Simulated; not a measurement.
**How far is PAW off for CuPt?**

```
Cu Pt
1.0
     1.34389    0.77589    4.18709
    -1.34389    0.77589    4.18709
     0.00000   -1.55179    4.18709
Cu Pt
1 1
Direct
  0.00000 0.00000 0.00000
  0.50000 0.50000 0.50000
```

Atoms are numbered in the order listed.

The cell is the one relaxed in the Materials Project (mp-644311), not relaxed further here; entries there can be hypothetical. The listed cell was then made from it by scaling, straining or moving an atom.

Spin polarisation is left out, and whether a magnetic state lies lower isn't shown here.

Spin–orbit coupling is left out, though it moves levels of the heavy atoms by tenths of an eV or more.

All numbers are computed: DFT, PBE, PAW with the program's default frozen-core files, scalar-relativistic; DFT, PBE, all-electron LAPW, scalar-relativistic.

For PAW: a Γ-centred 17×17×17 k mesh, Fermi–Dirac smearing of 0.08 eV, cutoff 420 eV, no spin polarisation. LAPW targets a basis error of 0.5 meV/atom. The runs share mesh, smearing and spin set-up. Plane-wave (PAW) pressures include the program's estimate of the Pulay term.

Stress and pressure are positive in compression.

The cell's volume is scaled by 0.96.

| quantity | PAW | LAPW |
| --- | --- | --- |
| pressure (GPa) | 15.59 | 15.56 |
| stress xx (GPa) | 14.88 | 14.83 |
| stress zz (GPa) | 17.01 | 17.02 |

Of two timed runs behind this (inputs of 2 atoms), the shorter took 12 s of wall time and the longer 1.7 min, on one thread of Intel Xeon 6975P-C (Granite Rapids). Launch command: `dft run input.yaml --threads 1 --pin off --max-ram 2048MiB --backend cpu --events-out ev --progress --plain --runs-dir out`. The hosts were shared with other jobs. The program was a development build.
